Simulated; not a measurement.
The system is BaC2.

```
Ba C
1.0
    -2.20352    2.20352    3.63449
     2.20352   -2.20352    3.63449
     2.20352    2.20352   -3.63449
Ba C
1 2
Cartesian
  0.0000 0.0000 0.0000
  0.0000 0.0000 3.0020
  0.0000 0.0000 4.2670
```

The cell comes from a database or a generator and needn't be the stable form of this composition.

Base run:

- Program: an electronic-structure code
- Functional: HSE06 form with a typed share of exact exchange
- Potentials or basis: built-in PAW
- Cutoff: 420 eV (not typed: the program's choice for these potentials)
- k mesh: 5 × 5 × 5
- Occupations: fermi-dirac, width 0.05 eV
- Spin: no spin polarisation

Its results: band gap on the k mesh 4.34 eV, indirect (least direct gap 4.64 eV); pressure -2.8 GPa; largest force 1.716 eV/Å.

**Question.** The run is repeated on the same cell with these changes: share of exact exchange from 0.5 to 0.05. What comes out?

**Answer.** Band gap on the k mesh 2.04 eV, indirect (least direct gap 2.78 eV); pressure -0.8 GPa; largest force 0.268 eV/Å.

Caveats: odd divisions of the mesh miss points on the zone boundary, where band edges often lie, so the gap on the mesh can be too wide; spin-orbit coupling is left out, which moves the levels of the heavy elements; the PAW data sets come from PBE, with cores solved anew for the run's functional, which leaves a small shift of forces and pressure; the thresholds are loose for stress; forces of over 1 eV/Å show positions far from the minimum, so gaps and moduli don't describe the material at rest (some runs).

A k mesh can miss the band edges.

Timing: of two timed runs behind this (inputs of 3 atoms), the shorter took 38 s of wall time and the longer 55 s, on 2 threads of Intel Xeon Platinum 8259CL (Skylake/Cascade Lake). Launch command: `dft run input.yaml --threads 2 --pin off --max-ram 5632MiB --backend cpu --events-out ev --progress --plain --runs-dir out`. The hosts were shared with other jobs. The program was a development build.
